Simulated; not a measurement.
AlCo:

```
Co Al
1.0
     2.81940    0.00000    0.00000
     0.00000    2.81940    0.00000
     0.00000    0.00000    2.81940
Co Al
1 1
Direct
  0.50000 0.50000 0.50000
  0.00000 0.00000 0.00000
```

The cell is a database's computed one.

Base run:

| Quantity | Value |
| --- | --- |
| Program | unnamed code |
| Functional | PBEsol |
| Potentials or basis | built-in PAW |
| Cutoff | 420 eV (not typed: the program's choice for these potentials) |
| k mesh | 8 × 8 × 8 |
| Occupations | fermi-dirac, width 0.05 eV |
| Spin | collinear spin, ferromagnetic start |
| Starting moments | [4.0, 0.0] μB |
| Fixed moment | 4 μB |

Its results: pressure 62.9 GPa; site moments Co +2.85; Al +0.39 μB.

Q: The run is repeated on the same cell with these changes: fixed moment from 4 μB to 1.5 μB; moments at the start from [4.0, 0.0] to [1.5, 0.0]. What comes out?

A: Pressure 12.6 GPa; site moments Co +1.38; Al +0.03 μB.

Caveats: the total moment is fixed, so each spin has its own Fermi level; the PAW data sets come from PBE, with cores solved anew for the run's functional, which leaves a small shift of forces and pressure; the thresholds are loose for stress; the pressure on the cell as given is tens of GPa (some runs).

Run times: of two timed runs behind this (PBEsol single point; inputs of 2 atoms), the shorter took 1.3 s of wall time and the longer 1.4 s, on 2 threads of AMD EPYC 7R13 (Zen 3). Launch command: `dft run input.yaml --threads 2 --pin off --max-ram 5632MiB --backend cpu --events-out ev --progress --plain --runs-dir out`. The hosts were shared, so the times are rough. The program was a development build.
